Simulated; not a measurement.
**BiBr3 — field gradients at the nuclei**

The cell is a Materials Project structure (computed, not necessarily an observed phase), atoms as given.

```yaml
crystal:
  lattice:
    - [7.29069, 0.00000, 0.00000]
    - [0.00000, 10.24433, 0.00000]
    - [-2.58543, 0.00000, 7.85372]
  atoms:
    - { symbol: Bi, position: [0.97066, 0.81586, 0.83505] }
    - { symbol: Bi, position: [0.02934, 0.31586, 0.66495] }
    - { symbol: Bi, position: [0.02934, 0.18414, 0.16495] }
    - { symbol: Bi, position: [0.97066, 0.68414, 0.33505] }
    - { symbol: Br, position: [0.68348, 0.75083, 0.03894] }
    - { symbol: Br, position: [0.31652, 0.25083, 0.46106] }
    - { symbol: Br, position: [0.31652, 0.24917, 0.96106] }
    - { symbol: Br, position: [0.21252, 0.59198, 0.16814] }
    - { symbol: Br, position: [0.21252, 0.90802, 0.66814] }
    - { symbol: Br, position: [0.68348, 0.74917, 0.53894] }
    - { symbol: Br, position: [0.78748, 0.40802, 0.83186] }
    - { symbol: Br, position: [0.79665, 0.05935, 0.81107] }
    - { symbol: Br, position: [0.20335, 0.55935, 0.68893] }
    - { symbol: Br, position: [0.79665, 0.44065, 0.31107] }
    - { symbol: Br, position: [0.78748, 0.09198, 0.33186] }
    - { symbol: Br, position: [0.20335, 0.94065, 0.18893] }
```

Sites (sets of like atoms) are named by element and the number of their first atom in this list.

The numbers come from a DFT calculation (r2SCAN, plane waves and PAW, scalar-relativistic, 500 eV cutoff, Γ-centred 4×3×4 k-points, Fermi–Dirac smearing 0.02 eV).

V_zz is the principal component of the electric field gradient with the largest magnitude, η = (V_xx − V_yy)/V_zz and C_Q = eQV_zz/h. Directions are in the Cartesian axes of the cell vectors above, for the atom listed; none is given where the gradient is under 0.02 or η is above 0.95.

(1) What field gradients does the calculation give at each kind of site?

## Answers

(1) 

| site | first atom | first shell | V_zz (10²¹ V/m²) | η | direction of V_zz (x, y, z) |
| --- | --- | --- | --- | --- | --- |
| Bi | 1 | 3 Br at 2.73–2.78 Å; also 2 Br at 3.14–3.16 Å | -17.70 | 0.97 | – |
| Br5 | 5 | 2 Bi at 2.76–3.14 Å, angle 95° | 29.3 | 0.79 | 0.44 -0.25 0.86 |
| Br8 | 8 | 1 Bi at 2.73 Å | 33.2 | 0.31 | 0.81 -0.34 -0.48 |
| Br12 | 12 | 3 Bi at 2.78–3.54 Å | 29.8 | 0.38 | -0.36 0.93 -0.01 |

At Br8 V_zz points along its bond to Bi (within 1°). At Br12 V_zz points along its shortest bond, to Bi (within 6°).

The largest force is 0.3 eV/Å, so the atoms aren't at the calculated equilibrium and relaxing them would move these values. Spin–orbit coupling is left out, which by the program's warning shifts gradients at and beside Bi by some per cent, and by up to a factor of two. Where η is near 1 the sign of V_zz means little.

The run took 3.4 min of wall time (3.5 min of CPU time) and 2.1 GiB at its peak, on 1 thread of Arm Neoverse V1 (aarch64; 8 cores open to the job, memory cap 2.5 GiB, no GPU), a shared host with a load of 0.4 a core.
